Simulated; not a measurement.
Random displacements in ZnSnO$_{3}$

All numbers below come from DFT PBE, scalar-relativistic, plane waves, PAW. The runs took a 420 eV cutoff, a Γ-centred 6×6×6 mesh and Gaussian smearing (0.05 eV). No spin polarisation. Energies are free energies at this smearing, counted from the undisturbed cell; pressure is positive in compression.

The starting cell (relaxed at this level; it needn't be the usual structure):

```
Zn Sn O
1.0
     2.68581    1.55065    4.75938
    -2.68581    1.55065    4.75938
     0.00000   -3.10131    4.75938
Zn Sn O
2 2 6
Direct
  0.36636 0.36636 0.36636
  0.63364 0.63364 0.63364
  0.15017 0.15017 0.15017
  0.84983 0.84983 0.84983
  0.05055 0.44547 0.75978
  0.75978 0.05055 0.44547
  0.44547 0.75978 0.05055
  0.94945 0.55453 0.24022
  0.55453 0.24022 0.94945
  0.24022 0.94945 0.55453
```

After a displacement of all atoms with no net shift, the run gives ΔE = 22.6 meV/atom; stress (xx, yy, zz, yz, xz, xy; compression positive) (1.30, 0.47, -0.01, -0.25, -1.06, -0.86) GPa; gap on the mesh 1.25 eV.

```
atom Fx (eV/Å) Fy Fz
 Zn1      0.309   0.359  -0.308
 Zn2     -0.494   0.154  -0.032
 Sn3     -0.394  -1.255   0.892
 Sn4     -1.702  -0.136   0.823
  O5      0.050   0.200  -0.676
  O6      0.161   0.244   0.162
  O7      0.936   0.085   0.022
  O8     -0.074   0.266  -0.534
  O9      0.977   0.095  -0.321
 O10      0.232  -0.011  -0.027
```

Question: Which displacements (Å, in the unstrained cell) and strain were applied?

Answer:
```tsv
atom	ux	uy	uz
Zn1	-0.03	-0.03	0.01
Zn2	0.05	-0.02	-0.04
Sn3	0.03	0.04	-0.03
Sn4	0.07	0.01	-0.02
O5	0.00	0.00	0.04
O6	-0.02	-0.01	0.01
O7	-0.05	0.01	-0.03
O8	0.01	-0.01	0.05
O9	-0.05	-0.02	0.02
O10	-0.02	0.01	0.00
```
The cell is not strained.

Cost: 1 run of about 1.2 core-minutes, on Intel Xeon Processor @ 2.70GHz (shared hosts).